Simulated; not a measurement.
A plane-wave DFT run (scalar-relativistic PAW potentials unless the input names others): input and command.

```yaml
crystal:
  lattice:
    - [0.0, 3.6923035568, 3.6923035568]
    - [3.6923035568, 0.0, 3.6923035568]
    - [3.6923035568, 3.6923035568, 0.0]
  atoms:
    - { symbol: Zr, position: [0.5, 0.5, 0.5] }
    - { symbol: Zr, position: [0.75, 0.75, 0.75] }
    - { symbol: Ir, position: [0.125, 0.125, 0.125] }
    - { symbol: Ir, position: [0.625, 0.125, 0.125] }
    - { symbol: Ir, position: [0.125, 0.125, 0.625] }
    - { symbol: Ir, position: [0.125, 0.625, 0.125] }
basis:
  ecutwfc: 500
  ecutrho_ratio: 2
kpoints:
  mp_grid: { grid: [8, 8, 8] }
hamiltonian:
  xc: r2scan
scf:
  occupations: { method: gaussian, width: 0.1 }
  max_iter: 50
output:
  forces: true
  eigenvalues: true
  stress: true
```

```bash
dft run input.yaml --threads 1 --pin off --max-ram 2560MiB --backend cpu --events-out ev --progress --plain --runs-dir out
```

Abridged log:
```
Warning: basis.ecutrho_ratio = 2 (ecutrho = 1000 eV) is below the records' recommended 2000 eV
Basis set: ecut = 500 eV, 2637 PW (Γ), exchange–correlation on 144×144×144 points (64 copies of the dense FFT grid, shifted against one another)
Bands: 56, of which v1, the nominal top of the filled ones, is band 46 counted from 1 (45 counted from 0)
Symmetry: 48 space group operations
k-points: 29 of 512
SCF iter   1: F=—  HF=-56189.454696 eV  |F-HF|=—  |Δ(HF+E_count)|=         —  Δρ=2.19e-2  dr2=1.24e0  dr2_τ=2.77e-1  ethr=1.77e-3  ⟨swp⟩=5.3  Hψ=5299  notcnv=0
SCF iter   2: F=—  HF=-56189.412829 eV  |F-HF|=—  |Δ(HF+E_count)|=   4.19e-2  Δρ=5.65e-3  dr2=1.84e-2  dr2_τ=6.26e-2  ethr=1.35e-3  ⟨swp⟩=2.0  Hψ=2076  notcnv=0  defer=81
SCF iter   3: F=—  HF=-56189.431505 eV  |F-HF|=—  |Δ(HF+E_count)|=   1.87e-2  Δρ=3.32e-3  dr2=1.31e-2  dr2_τ=4.42e-4  ethr=2.00e-5  ⟨swp⟩=2.0  Hψ=2734  notcnv=0  defer=81
SCF iter   4: F=—  HF=-56189.431641 eV  |F-HF|=—  |Δ(HF+E_count)|=   1.36e-4  Δρ=1.25e-3  dr2=9.20e-4  dr2_τ=4.42e-5  ethr=1.42e-5  ⟨swp⟩=2.0  Hψ=1863  notcnv=0  defer=81
SCF iter   5: F=—  HF=-56189.431910 eV  |F-HF|=—  |Δ(HF+E_count)|=   2.69e-4  Δρ=4.11e-4  dr2=1.11e-4  dr2_τ=8.69e-7  ethr=1.00e-6  ⟨swp⟩=2.3  Hψ=2504  notcnv=0  defer=81
SCF iter   6: F=—  HF=-56189.431946 eV  |F-HF|=—  |Δ(HF+E_count)|=   3.59e-5  Δρ=7.08e-5  dr2=3.94e-6  dr2_τ=1.54e-7  ethr=1.20e-7  ⟨swp⟩=2.4  Hψ=2498  notcnv=0  defer=81
SCF iter   7: F=—  HF=-56189.431983 eV  |F-HF|=—  |Δ(HF+E_count)|=   3.73e-5  Δρ=8.19e-6  dr2=8.23e-8  dr2_τ=6.30e-9  ethr=1.09e-10  ⟨swp⟩=7.9  Hψ=7728  notcnv=0
SCF iter   8: F=-56189.431983 eV  HF=-56189.431983 eV  |F-HF|=1.35e-9  |Δ(HF+E_count)|=   5.01e-8  Δρ=1.46e-6  dr2=1.43e-9  dr2_τ=1.09e-10  ethr=8.95e-11  ⟨swp⟩=2.0  Hψ=5215  notcnv=0
SCF 1 converged in 8 iterations: F = -56189.431983 eV  dr2 = 1.43e-9
SCF converged after 8 iterations
Free energy (F): -56189.431983 eV
Harris-Foulkes:  -56189.431983 eV  (|F-HF|=1.35e-9)
Internal energy: -56189.398693 eV  (E = F + TS)
E sigma→0 (E₀):  -56189.415338 eV
Entropy (-TS):   -0.033290 eV (-5.548 meV/atom)
Fermi energy:    20.930336 eV
--- Forces (eV/Å), atoms counted from 1 ---
  atom   1  Zr     0.00000000     0.00000000     0.00000000
  atom   2  Zr     0.00000000     0.00000000     0.00000000
  atom   3  Ir     0.00000000     0.00000000     0.00000000
  atom   4  Ir     0.00000000     0.00000000     0.00000000
  atom   5  Ir     0.00000000     0.00000000     0.00000000
  atom   6  Ir     0.00000000     0.00000000     0.00000000
--- Stress (GPa, compression-positive) ---
       -0.012782       0.000000       0.000000
        0.000000      -0.012782       0.000000
        0.000000       0.000000      -0.012782
  P = ⅓ Tr σ = -0.0128 GPa (-0.128 kbar)
settings of this run that can trade accuracy for cost: basis.ecutrho_ratio < 4. Do not mix this run's numbers with those of runs without the same settings; the input reference describes each key
```

One setting here is unusual or wrong in general: a density cutoff too low for products of the waves, which reach up to 4 times the waves' cutoff (basis.ecutrho_ratio: not typed → 2). For this cell it did little harm to the result: the run converged in 8 SCF iterations with an energy at zero smearing 0.20 meV/atom above the reference's, pressure -0.01 GPa, largest force 0.000 eV/Å, no gap on the mesh. A reference run on usual settings, whose relaxation ended at this geometry, converged, and the end of its own relaxation has pressure 0.00 GPa, largest force 0.000 eV/Å, no gap on the mesh.

Timing: of two timed runs behind this (inputs of 6 atoms), the shorter took 40 s of wall time and the longer 90 s, on one thread of Arm Neoverse V2 (where recorded). For example: r2SCAN cell relaxation, 90 s. Some hosts were shared, and the program was a development build.
